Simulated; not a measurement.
Relaxed (100) slab cut from HfS (space group P-6m2 (No. 187)); the slab's formula is HfS, its outer planes Hf (top) and S (bottom):

```xyz
8
Lattice="3.3986 0.0000 0.0000 0.0000 3.4512 0.0000 0.0000 0.0000 24.8108" Properties=species:S:1:pos:R:3 pbc="T T T"
S     0.0000    1.7256    7.4691
Hf    1.6993    0.0000    8.4864
S     1.6993    1.7256   10.4403
Hf    0.0000    0.0000   11.4134
S     0.0000    1.7256   13.3862
Hf    1.6993    0.0000   14.3954
S     1.6993    1.7256   16.3405
Hf    0.0000    0.0000   17.3118
```

The calculation used an electronic-structure code, DFT PBE, scalar-relativistic, plane waves, PAW. Settings: cutoff 420 eV, Γ-centred mesh 10×10×1 on the computed 8-atom cell, Gaussian smearing of 0.10 eV; no spin polarisation. A dipole correction removes the field between periodic images along c.

The potential is the smooth part; its values at the atoms depend on the PAW datasets.

Task: How does the plane-averaged electrostatic potential energy of an electron run along c, counted from the Fermi level?

Result: z (Å), V (eV) and a bar:
```
     2.48       4.48 ##############################
     2.76       4.48 ##############################
     3.03       4.48 ##############################
     3.31       4.48 ##############################
     3.58       4.48 ##############################
     3.86       4.48 ##############################
     4.14       4.48 ##############################
     4.41       4.48 ##############################
     4.69       4.47 ##############################
     4.96       4.46 ##############################
     5.24       4.43 ##############################
     5.51       4.37 #############################
     5.79       4.23 #############################
     6.06       3.90 #############################
     6.34       3.13 ###########################
     6.62       1.32 #########################
     6.89      -2.53 ##################
     7.17      -6.35 ############
     7.44      -8.93 ########
     7.72     -11.54 ####
     7.99     -12.98 #
     8.27     -11.92 ###
     8.55     -10.79 #####
     8.82      -9.13 ########
     9.10      -5.94 #############
     9.37      -2.52 ##################
     9.65      -1.84 ###################
     9.92      -4.53 ###############
    10.20      -7.50 ##########
    10.48     -10.07 ######
    10.75     -12.95 #
    11.03     -13.58
    11.30     -11.97 ###
    11.58     -10.55 #####
    11.85      -8.24 #########
    12.13      -4.53 ###############
    12.41      -1.79 ####################
    12.68      -2.39 ###################
    12.96      -5.52 #############
    13.23      -8.13 #########
    13.51     -10.60 #####
    13.78     -13.07 #
    14.06     -12.92 #
    14.34     -11.55 ####
    14.61     -10.20 ######
    14.89      -7.62 ##########
    15.16      -3.88 ################
    15.44      -1.75 ####################
    15.71      -3.25 #################
    15.99      -6.42 ############
    16.26      -8.98 ########
    16.54     -11.86 ###
    16.82     -13.83
    17.09     -12.75 ##
    17.37     -11.30 ####
    17.64      -9.59 #######
    17.92      -6.30 ############
    18.19      -2.25 ###################
    18.47       0.55 #######################
    18.75       2.23 ##########################
    19.02       3.25 ############################
    19.30       3.87 #############################
    19.57       4.23 #############################
    19.85       4.44 ##############################
    20.12       4.56 ##############################
    20.40       4.62 ##############################
    20.68       4.65 ##############################
    20.95       4.67 ##############################
    21.23       4.68 ##############################
    21.50       4.69 ##############################
    21.78       4.69 ##############################
    22.05       4.69 ##############################
```

The vacuum level lies 4.70 eV (top face) and 4.48 eV (bottom face) above the Fermi level.

Spin-orbit coupling is left out, which matters for the bands of heavy elements.

Cost: 1 run of about 10 core-minutes, on AMD EPYC (Zen 3) (shared hosts).